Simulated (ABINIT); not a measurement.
Crystal: TiPt.

```xyz
2
Lattice="3.1920 0.0000 0.0000 0.0000 3.1920 0.0000 0.0000 0.0000 3.1920" Properties=species:S:1:pos:R:3 pbc="T T T"
Pt    0.0000    0.0000    0.0000
Ti    1.5960    1.5960    1.5960
```

Base run:

* Program: ABINIT 10.8.3 (patched build)
* Functional: r2SCAN
* Potentials or basis: JTH PAW PBE v2.0
* Cutoff: 517 eV
* k mesh: 8 × 8 × 8
* Occupations: fermi-dirac, width 0.05 eV
* Spin: no spin polarisation

Its results: band gap on the k mesh none (metal or under the smearing width); pressure -5.5 GPa.

After a change of settings the same cell gave: band gap on the k mesh none (metal or under the smearing width); pressure -9.3 GPa. Which change was it?
A. functional from r2SCAN to AM05
B. functional from r2SCAN to BLYP
C. functional from r2SCAN to LDA
D. functional from r2SCAN to SCAN

A.

Caveats: the PAW data sets were made with another functional, which shifts forces and pressure a little; spin-orbit coupling is left out, which moves the levels of the heavy elements.

Run times: 6 timed runs behind this (inputs of 2 atoms) needed 49 s to 1.8 min of wall time each (median 64 s), on one thread of Intel Xeon 6975P-C (Granite Rapids). The hosts were shared with other jobs, which can slow a run.
